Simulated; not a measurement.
# Bi2CO5: settings compared

The command:

```bash
dft run input.yaml --threads 1 --pin off --max-ram 2560MiB --backend cpu --events-out ev --progress --plain --runs-dir out
```

The input file (plane waves):

```yaml
crystal:
  lattice:
    - [0.0, 3.900333, 0.0]
    - [3.903363, 0.0, 0.0]
    - [1.951682, 1.950167, -6.905368]
  atoms:
    - { symbol: Bi, position: [0.0, 0.0, 0.0] }
    - { symbol: Bi, position: [0.68433, 0.68433, 0.63134] }
    - { symbol: C, position: [0.338, 0.338, 0.324] }
    - { symbol: O, position: [0.604, 0.104, 0.792] }
    - { symbol: O, position: [0.102, 0.602, 0.796] }
    - { symbol: O, position: [0.591, 0.305, 0.39] }
    - { symbol: O, position: [0.019, 0.305, 0.39] }
    - { symbol: O, position: [0.443, 0.443, 0.114] }
kpoints:
  mp_grid: { grid: [5, 5, 5], shift: [0, 0, 0] }
magnetization:
  spin_polarized: true
scf:
  occupations: { method: fermi_dirac, width: 0.0684 }
hamiltonian:
  pseudopotentials: { kind: paw }
  xc: pbe
basis:
  ecutwfc: 420
total_charge: -1.0
output:
  forces: true
  stress: true
  eigenvalues: true
```

Origin of the cell: a database entry, scaled a little.

Output of this run (shortened):

```
SCF iter   1: F=—  HF=-27863.534511 eV  Δρ=2.98e-2  dr2=3.36e0  dr2_m=0.00e0  M=0.000 μB ∫|m|=0.000 μB  defer=1
SCF iter   2: F=—  HF=-27863.355034 eV  Δρ=2.11e-2  dr2=1.77e0  dr2_m=0.00e0  M=0.000 μB ∫|m|=0.000 μB  defer=29
SCF iter   3: F=—  HF=-27861.904173 eV  Δρ=3.70e-2  dr2=3.40e0  dr2_m=5.06e-1  M=2.200 μB ∫|m|=2.200 μB  defer=34
SCF iter   4: F=—  HF=-27863.005069 eV  Δρ=1.75e-2  dr2=7.59e-1  dr2_m=1.98e-1  M=0.779 μB ∫|m|=0.818 μB  defer=35
SCF iter   5: F=—  HF=-27863.080629 eV  Δρ=1.58e-2  dr2=1.91e-1  dr2_m=1.31e-1  M=0.440 μB ∫|m|=0.483 μB  defer=48
[… 6 lines left out …]
SCF iter  12: F=—  HF=-27863.130503 eV  Δρ=1.30e-4  dr2=8.51e-5  dr2_m=0.00e0  M=0.000 μB ∫|m|=0.000 μB  defer=32
SCF iter  13: F=—  HF=-27863.130471 eV  Δρ=2.97e-5  dr2=5.42e-6  dr2_m=0.00e0  M=0.000 μB ∫|m|=0.000 μB  defer=32
SCF iter  14: F=—  HF=-27863.130471 eV  Δρ=2.39e-5  dr2=2.84e-6  dr2_m=0.00e0  M=0.000 μB ∫|m|=0.000 μB  defer=32
SCF iter  15: F=—  HF=-27863.130471 eV  Δρ=6.71e-6  dr2=3.29e-7  dr2_m=0.00e0  M=0.000 μB ∫|m|=0.000 μB  defer=32
SCF iter  16: F=-27863.130471 eV  HF=-27863.130471 eV  Δρ=2.58e-6  dr2=4.26e-8  dr2_m=0.00e0  M=0.000 μB ∫|m|=0.000 μB
SCF 1 converged in 16 iterations: F = -27863.130471 eV  dr2 = 4.26e-8
SCF converged after 16 iterations
Magnetization: 0.0000 μB (32.5000 up, 32.5000 down)
Absolute magnetization: 0.0000 μB (∫|ρ↑−ρ↓|)
Spin contamination: 0.0000 ħ² per cell (⟨S²⟩ above its minimum at these occupations)
Per-site moments (μB) at R_I (Å): [(0.0, 0.992873), (0.0, 0.926048), (0.0, 0.497065), (0.0, 0.926048), (0.0, 0.931191), (0.0, 0.497065), (0.0, 0.497065), (0.0, 0.598178)]
Free energy (F): -27863.130471 eV
Harris-Foulkes:  -27863.130471 eV  (|F-HF|=5.83e-9)
Internal energy: -27863.088522 eV  (E = F + TS)
E sigma→0 (E₀):  -27863.109496 eV
Entropy (-TS):   -0.041949 eV (-5.244 meV/atom)
Fermi energy:    11.928299 eV
--- Per-component energies (eV) ---
  E_band       = -187.122798
  E_kinetic    = 1599.993892
  E_local      = -4773.957090  (includes V_loc(G=0)·N_el)
  E_nonlocal   = 1401.565628
  E_hartree    = 1591.106490
  E_xc         = -733.432603
  E_vxc        = -836.501861  (∫ρ·V_xc dr)
  E_paw        = -22217.973385  (= ΣΔE_a)
  E_vpaw       = -760.449360  (= ΣTr[D̂ρ^β])
  E_aug_tail   = 0.011297  (compensation charges beyond the density's cutoff)
  E_ewald      = -4730.402750
  E_smearing   = -0.041949  (= −TS)
  E_deformation_potential = -15.647676  (in the stress; not in F)
[… 5 lines left out …]
  atom   4  O      0.000000     0.000000    -0.742879
  atom   5  O      0.000000     0.000000    -0.686996
  atom   6  O      0.000000    -8.241754    -1.969060
  atom   7  O      0.000000     8.241754    -1.969060
  atom   8  O      0.000000     0.000000    -0.691507
  max |Σ_I F_I| component: 5.67e-5 eV/Å
--- Stress (GPa, compression-positive) ---
        3.924821      -0.000000      -0.000000
       -0.000000      55.051880       0.000002
       -0.000000       0.000002       5.107343
  P = ⅓ Tr σ = 21.3613 GPa (213.613 kbar)
```

The same input was run again with these changes:

1. `scf.n_extra_bands` default → 32; `basis.ecutwfc` 420 → "18.4 Ry"
2. `magnetization` { spin_polarized: true } → { spin_polarized: true } (starts: flip); typed moments: none
3. `kpoints.mp_grid.grid` [5, 5, 5] → [6, 6, 6]
4. `scf.algorithm` default → direct_min

| run | end | SCF iterations | P (GPa) | max force component (eV/Å) | moment (μB) | ΔE(σ→0) (meV/atom) |
| --- | --- | --- | --- | --- | --- | --- |
| base | converged | 16 | – | 8.242 | 0.00 | 0 |
| 1 | converged | 17 | – | 9.084 | 0.00 | 1456.45 |
| 2 | converged | 16 | – | 8.242 | 0.00 | 0.00 |
| 3 | converged | 16 | – | 8.238 | 0.00 | -2.98 |
| 4 | converged | 10 | – | 8.242 | 0.00 | 0.00 |

Energies are compared only where functional, datasets, charge and starting cell are the same.

Not properties of the system: run 1 (too coarse or loose: `basis.ecutwfc` = "18.4 Ry").

Caveats of the base run: charged cell with a uniform background, whose pressure depends on convention; no moments, though an odd count or open d shells may carry them; no spin-orbit coupling, though heavy elements are present; spin is on but no moment was typed; the k mesh is coarse if the cell is a metal.

Run 1: the cutoff lies below the datasets' advice.

The base run took 26 s on 1 thread of Arm Neoverse V2, with other jobs on the host, peak memory 0.42 GiB, from the program's own first density.
